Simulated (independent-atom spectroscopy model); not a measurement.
## Simulated characterisation of CaIn₂

Density 5.507 g/cm³ (from a DFT-relaxed cell); formula mass 270 g/mol; mass fractions Ca 14.9 %, In 85.1 %.

**Core-loss edges.** Calculated core-loss signals from Born partial cross sections, each subshell integrated from its own tabulated edge; fine structure, white lines and giant resonances are missing. Listed are K, p, d and f edges from 35 to 3200 eV; where a pair is split by more than 0.35 of the window only the lower edge is given, and overlap of windows is ignored.

Conditions: 80 keV beam, collection semi-angle 50 mrad, window 50 eV.

| edge (eV) | assignment | relative intensity | cross section (b) |
| --- | --- | --- | --- |
| 74 | In N2,3 | 100.0 | 58400 |
| 346 | Ca L2,3 | 12.5 | 14600 |
| 444 | In M4,5 | 14.3 | 8380 |
| 665 | In M3 | 1.7 | 1000 |

**Photoelectron survey.** Peak areas are calculated for a homogeneous solid (computed cross sections, dipole angular factors, TPP-2M paths, tabulated binding energies of the elements, no chemical shifts). The TPP-2M gap parameter is set to 0, which shortens the paths if the solid is an insulator. At this photon energy non-dipole terms are ignored and TPP-2M is extrapolated. Listed are full shells bound by more than 14 eV, with kinetic energy above 150 eV and area above 1 % of the strongest (a doublet is listed only if both partners pass the cuts on binding and kinetic energy, and then whole if its stronger partner passes 1 %); Auger lines and the 2s levels of N, O and F are left out, and shallow levels are bands in real solids.

Conditions: photon energy 5414.7 eV, 54.7° between source and analyser.

| binding energy (eV) | assignment | relative intensity |
| --- | --- | --- |
| 16.9 | In 4d5/2 | 1.6 |
| 17.7 | In 4d3/2 | 1.2 |
| 73.5 | In 4p | 9.6 |
| 122.9 | In 4s | 4.4 |
| 346.2 | Ca 2p3/2 | 1.7 |
| 349.7 | Ca 2p1/2 | 0.88 |
| 438.4 | Ca 2s | 4.5 |
| 443.9 | In 3d5/2 | 12.5 |
| 451.4 | In 3d3/2 | 8.9 |
| 665.3 | In 3p3/2 | 32.7 |
| 703.2 | In 3p1/2 | 18.0 |
| 827.2 | In 3s | 19.2 |
| 3730.0 | In 2p3/2 | 100.0 |
| 3938.0 | In 2p1/2 | 50.3 |
| 4038.5 | Ca 1s | 24.2 |
| 4238.0 | In 2s | 29.8 |

**X-ray fluorescence.** Simulated primary fluorescence of a thick homogeneous sample (Sherman equation, xraylib cascade cross sections); no secondary enhancement or detector response. Only a fixed set of main lines is modelled (Kα, Kβ; from Sc Lℓ, Lη, Lα, Lβ1-4,6,15, Lγ1-3; from Gd Mα and Mβ, which are rough), and Siegbahn partners within 80 eV are merged at their weighted mean. Lines under 1 keV or 0.3 % are left out.

Conditions: 17.479 keV photons, incidence 45°, take-off 45° from the surface.

| energy (keV) | assignment | relative intensity | depth (μm) |
| --- | --- | --- | --- |
| 2.905 | In Lℓ | 2.8 | 2.1 |
| 3.112 | In Lη | 1.0 | 2.5 |
| 3.286 | In Lα1,2 | 100.0 | 2.8 |
| 3.487 | In Lβ1 | 47.1 | 3.3 |
| 3.559 | In Lβ3,4 | 25.9 | 3.4 |
| 3.608 | In Lβ6 | 0.92 | 3.5 |
| 3.690 | Ca Kα1,2 | 76.5 | 3.7 |
| 3.714 | In Lβ2,15 | 14.7 | 3.8 |
| 3.922 | In Lγ1 | 2.5 | 1.5 |
| 4.013 | Ca Kβ1,3 | 3.0 | 1.2 |
| 4.160 | In Lγ2,3 | 1.7 | 1.1 |

The depth is the 1/e sampling depth of each line in this geometry.

**Photon attenuation.** Calculated by the mixture rule from the Elam, Ravel and Sieber tables (narrow beam).

```csv
hν (keV),μ/ρ (cm²/g),half-value layer (mm),photo (%),coherent (%),incoherent (%)
5,782.1,0.00161,99.5,0.5,0.0
8.048,225.5,0.00558,98.7,1.3,0.0
10,126.4,0.00996,98.1,1.9,0.1
12.5,69.10,0.0182,97.1,2.7,0.1
17.48,27.87,0.0452,95.0,4.6,0.3
68.8,3.785,0.333,92.5,4.4,3.2
74.6,3.047,0.413,91.3,4.7,3.9
80,2.529,0.498,90.2,5.0,4.7
122.1,0.8520,1.48,79.5,7.1,13.4
356,0.1262,9.97,25.6,6.5,67.9
```
